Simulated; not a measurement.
## MnSe under changes of volume

One of the cells (20.443 Å³/atom); the others are scaled copies at fixed shape and fractional positions:

```xyz
2
Lattice="0.0000 2.7343 2.7343 2.7343 0.0000 2.7343 2.7343 2.7343 0.0000" Properties=species:S:1:pos:R:3 pbc="T T T"
Se    2.7343    2.7343    2.7343
Mn    0.0000    0.0000    0.0000
```

The cell is a database's computed one.

| Property | Result |
| --- | --- |
| Program | unnamed code |
| Functional | PBEsol |
| Dispersion | D3(BJ) |
| Potentials or basis | built-in PAW |
| Cutoff | 420 eV (not typed: the program's choice for these potentials) |
| k mesh | 8 × 8 × 8 |
| Occupations | fermi-dirac, width 0.05 eV |
| Spin | collinear spin, ferromagnetic start |
| Starting moments | [0.0, 4.0] μB |

```tsv
volume (Å³/atom)	energy over the lowest point (meV/atom)	pressure (GPa)	moment (μB per cell)
19.216	0.00	-6.2	4.63
19.625	17.00	-7.3	4.66
20.034	?	?	?
20.443	59.72	-9.3	4.69
20.851	84.45	-9.9	4.73
21.260	110.53	-10.4	4.77
21.669	137.64	-10.8	4.81
```

What does the run at 20.034 Å³/atom give?

Energy over the lowest point 36.97 meV/atom; pressure -8.4 GPa; moment 4.67 μB per cell.

Worked out: A Birch-Murnaghan fit of order 3 (a polynomial in V^(-2/3)) to the other rows has no minimum within the range. It gives 37.11 meV/atom at 20.034 Å³/atom, against the run's 36.97, and -dE/dV = -8.4 GPa, against -8.4. A parabola through the other rows of the moment, of slope 0.0578 μB per Å³/atom there, gives 4.67 μB, against the run's 4.67.

Energies are extrapolated to zero smearing.

Caveats: a cell with one magnetic atom can't hold antiferromagnetic order, which such compounds often take; pairwise dispersion overbinds metals, which lowers pressure and volume; the PAW data sets come from PBE, with cores solved anew for the run's functional, which leaves a small shift of forces and pressure.

Time and hardware: 7 timed runs behind this (PBEsol+D3(BJ) single point; inputs of 2 atoms) needed 1.7 to 2.3 s of wall time each (median 1.9 s), on 2 threads of AMD EPYC 7B13 (Zen 3). Launch command: `dft run input.yaml --threads 2 --pin off --max-ram 5120MiB --backend cpu --events-out ev --progress --plain --runs-dir out`. The hosts were shared, so the times are rough. The program was a development build.
